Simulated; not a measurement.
Crystal: V.

```
V
1.0
     2.60429    0.00000    0.00000
    -1.30215    2.25538    0.00000
     0.00000    0.00000    4.72334
V
2
Direct
  0.33333 0.66667 0.25000
  0.66667 0.33333 0.75000
```

This isn't the form of V at room conditions, which is bcc.

Program: an electronic-structure code. Alike in all runs: task band structure; potentials or basis all-electron LAPW, scalar-relativistic; spin collinear, ferromagnetic start; cell as given; k mesh 12 × 12 × 6; smearing fermi-dirac 0.05 eV; basis error allowed 0.001 eV/atom.

Order these runs on this cell by their pressure, lowest first.
A. level PBEsol; cutoff (eV) 262
B. level r2SCAN; cutoff (eV) 262
C. level LDA; cutoff (eV) 261

C (-12.9 GPa), A (-7.2 GPa), B (-3.2 GPa).

Caveats: the starting moments weren't kept.

Run times: 3 timed runs behind this (inputs of 2 atoms) took 17 to 76 s of wall time each, on 2 threads of AMD EPYC 9R45 (Zen 5) or Intel Xeon at 2.5 GHz (Skylake/Cascade Lake). The hosts were shared with other jobs. The program was a development build.
